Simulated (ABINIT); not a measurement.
## AlPt3: single point with PBE

The system is AlPt3.

```xyz
4
Lattice="3.8899 0.0000 0.0000 0.0000 3.8899 0.0000 0.0000 0.0000 3.8899" Properties=species:S:1:pos:R:3 pbc="T T T"
Pt    1.9450    0.0000    1.9450
Pt    1.9450    1.9450    0.0000
Pt    0.0000    1.9450    1.9450
Al    0.0000    0.0000    0.0000
```

The cell comes from a database or a generator and needn't be the stable form of this composition.

* Program: ABINIT 10.8.3 (patched build)
* Task: single point
* Functional: PBE
* Potentials or basis: SPMS NC PBE v1.0
* Cutoff: 599 eV
* k mesh: 7 × 7 × 7
* Occupations: fermi-dirac, width 0.05 eV
* Spin: no spin polarisation

```yaml
Pressure: 5.0 GPa
Band_gap_on_the_k_mesh: none (metal or under the smearing width)
Valence_electrons_inside_the_program's_atomic_spheres: Pt 14.51; Al 0.85
```

Levels at points of the mesh, in eV from the Fermi level:
```csv
k point,band 26,band 27,band 28,band 29,band 30,band 31
"(0.00, 0.00, 0.00)",0.16,0.16,0.16,0.61,0.61,0.61
```

It took 51 s on 1 thread of Arm Neoverse V1, on a shared host, peak memory 0.08 GiB.

The run has no spin-orbit coupling, so splittings on Pt are missing.
